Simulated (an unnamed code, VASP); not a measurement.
# RbH: VASP beside the unnamed code

```
Rb H
1.0
     0.00000    2.96810    2.96810
     2.96810    0.00000    2.96810
     2.96810    2.96810    0.00000
Rb H
1 1
Cartesian
  0.0000 0.0000 0.0000
  2.9681 2.9681 2.9681
```

Alike in both runs: functional PBE; dispersion D3(BJ); k mesh 8 × 8 × 8; occupations gaussian, width 0.02 eV; no spin polarisation.

The unnamed code relaxed the structure, and its values are those at the end. VASP's run is a single point on that final structure, the one shown.

```csv
,VASP,unnamed code
version,VASP 6.6.1,unnamed code
potentials or method,"VASP PAW PBE potentials, release 64 (Rb_sv, H)","scalar-relativistic, plane waves, PAW"
plane-wave cutoff (eV),520,420
valence electrons in the cell,10,10
```

|  | VASP | unnamed code | unnamed code less VASP |
| --- | --- | --- | --- |
| gap on the k mesh at the Fermi level (eV) | 2.89 | 2.89 | +0.003 |
| least direct gap on the mesh (eV) | 2.89 | 2.89 | +0.003 |
| pressure (GPa) | 0.0 | 0.0 | 0.00 |

A k mesh can miss the band edges.
